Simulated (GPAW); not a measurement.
A run of GPAW 26.7.0:

The input run.py:

```python
import numpy as np
from ase.dft.bandgap import bandgap
from ase.io import read, write
from ase.units import GPa
from gpaw import GPAW, PW
from gpaw.spinorbit import soc_eigenstates

atoms = read('POSCAR')

calc = GPAW(mode=PW(800),
            xc='revPBE',
            kpts={'size': (7, 7, 3), 'gamma': True},
            occupations={'name': 'fermi-dirac', 'width': 0.05},
            nbands=37,
            convergence={'density': 1e-05, 'energy': 1e-05},
            maxiter=150,
            txt='gpaw.txt')
atoms.calc = calc
energy = atoms.get_potential_energy()
forces = atoms.get_forces()
stress = atoms.get_stress()
calc.write('gs.gpw')
write('result.traj', atoms)
print(f'Energy: {energy:.6f} eV')
print('Forces (eV/A):')
print(forces.round(4))
print('Stress (GPa):', (stress / GPa).round(3))
print('Fermi level:', round(calc.get_fermi_level(), 4), 'eV')
print(f'Gap: {bandgap(calc)[0]:.4f} eV, direct: {bandgap(calc, direct=True)[0]:.4f} eV')

path = atoms.cell.bandpath('GMKGALHA,LM,KH', npoints=100, eps=1e-4)
bs_calc = calc.fixed_density(kpts=path, symmetry='off', nbands=53,
                             convergence={'bands': 'CBM+6.0', 'eigenstates': 1e-6}, txt='bands.txt')
bs = bs_calc.band_structure()
bs.write('bs.json')
print(f'Gap on the path: {bandgap(bs_calc)[0]:.4f} eV')

soc = soc_eigenstates(bs_calc, theta=90, phi=45)
np.savetxt('soc_bands.dat', soc.eigenvalues(), fmt='%.4f')
mesh = soc_eigenstates('gs.gpw', theta=90, phi=45)
np.savetxt('soc_mesh.dat', mesh.eigenvalues(), fmt='%.4f')
print('Fermi level with spin-orbit coupling:', round(mesh.fermi_level, 4), 'eV')
```

POSCAR

```
ReB2
1.0
    2.9000000000      0.0000000000      0.0000000000
   -1.4500000000      2.5114736710      0.0000000000
    0.0000000000      0.0000000000      7.4780000000
Re B
2 4
Direct
    0.6666666667      0.3333333333      0.7500000000
    0.3333333333      0.6666666667      0.2500000000
    0.6666666667      0.3333333333      0.4520000000
    0.3333333333      0.6666666667      0.9520000000
    0.6666666667      0.3333333333      0.0480000000
    0.3333333333      0.6666666667      0.5480000000
```

Potentials or basis: the program's PAW data sets (release 1.2.1) made for this functional, pw.

Command:

```console
$ OMP_NUM_THREADS=1 python run.py
```

Hardware: 1 thread of Intel(R) Xeon(R) CPU @ 2.80GHz (Skylake/Cascade Lake), with other jobs on the host.

Question: Estimate the wall time of this run.

Answer: Wall time 3.1 min on 1 thread of Intel(R) Xeon(R) CPU @ 2.80GHz (Skylake/Cascade Lake), on a shared host, peak memory 0.64 GiB. Counts: scf iterations 17, plane waves 2836, bands 37, k points 20.
